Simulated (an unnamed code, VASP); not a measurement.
**SiGe: VASP beside the unnamed code**

```xyz
4
Lattice="3.9045 0.0000 0.0000 -1.9522 3.3814 0.0000 0.0000 0.0000 6.4508" Properties=species:S:1:pos:R:3 pbc="T T T"
Ge   -0.0371    2.2254   -0.0347
Ge    1.9233    1.1116    3.2337
Si    0.0362    2.2750    2.4226
Si    2.0160    1.1488    5.6100
```

Change from the starting cell: atoms moved at random, drawn with an rms of 0.05 Å.

Alike in both runs: task single point; functional PBEsol; k mesh 8 × 8 × 4; occupations fermi-dirac, width 0.05 eV; no spin polarisation.

|  | VASP | unnamed code |
| --- | --- | --- |
| version | VASP 6.6.1 | unnamed code |
| potentials or method | VASP PAW PBE potentials, release 64 (Ge_d, Si) | unnamed-code PAW |
| plane-wave cutoff (eV) | 520 | 420 |
| valence electrons in the cell | 36 | 36 |

The unnamed code gave:

```
gap on the k mesh at the Fermi level (eV)       : 0.15
least direct gap on the mesh (eV)               : 0.24
pressure (GPa)                                  : 0.1
largest component of the traceless stress (GPa) : 2.00
rms of the force components (eV/Å)              : 0.734
```

Problem. Estimate VASP's values.

Solution. gap on the k mesh at the Fermi level (eV): 0.15; least direct gap on the mesh (eV): 0.25; pressure (GPa): 0.1; largest component of the traceless stress (GPa): 2.00; rms of the force components (eV/Å): 0.732.

Atom by atom the forces differ by 0.002 eV/Å (rms over components).

Caveats: the PAW data sets were made with another functional, which shifts forces and pressure a little (VASP); the PAW data sets come from PBE, with cores solved anew for the run's functional, which leaves a small shift of forces and pressure (unnamed code). A k mesh can miss the band edges.

Run times:

|  | VASP | unnamed code |
| --- | --- | --- |
| wall time | not given | 12 s |
| run on | 1 core | 1 thread |
| processor | Intel Xeon Platinum 8559C (Emerald Rapids) | Intel Xeon at 2.3 GHz |
| launch command | `mpirun -np 1 vasp_std > vasp.out` | `dft run input.yaml --threads 1 --pin off --max-ram 3584MiB --backend cpu --events-out ev --progress --plain --runs-dir out` |

Each run was timed once on a host shared with other jobs, which can slow it. A run may also have computed things that aren't shown. The unnamed code was a development build. These times show the scale of the cost.
